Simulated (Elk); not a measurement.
AlN:

```xyz
2
Lattice="0.0000 2.1840 2.1840 2.1840 0.0000 2.1840 2.1840 2.1840 0.0000" Properties=species:S:1:pos:R:3 pbc="T T T"
Al    0.0000    0.0000    0.0000
N     1.0920    1.0920    1.0920
```

Measurements of this composition are mostly on another form, of space group No. 186.

Base run:

```yaml
Program: Elk 11.2.3 (patched build)
Functional: PBEsol
Potentials_or_basis: APW+lo
rgkmax: 8
k_mesh: 10 × 10 × 10
Occupations: fermi-dirac, width 0.05 eV
Spin: no spin polarisation
```

Its results: band gap on the k mesh 3.19 eV, indirect (least direct gap 4.13 eV).

Task: The run is repeated on the same cell with these changes: functional from PBEsol to PBE. What comes out?

Result: Band gap on the k mesh 3.32 eV, indirect (least direct gap 4.19 eV).

Not every run made on this cell is shown here.

Wall times with 2 atoms in the input: PBE band structure, 45 s; PBEsol band structure, 45 s. They ran on 2 threads of Arm Neoverse V1. The times give a sense of scale, and aren't a controlled comparison. The hosts were shared, so the times are rough.
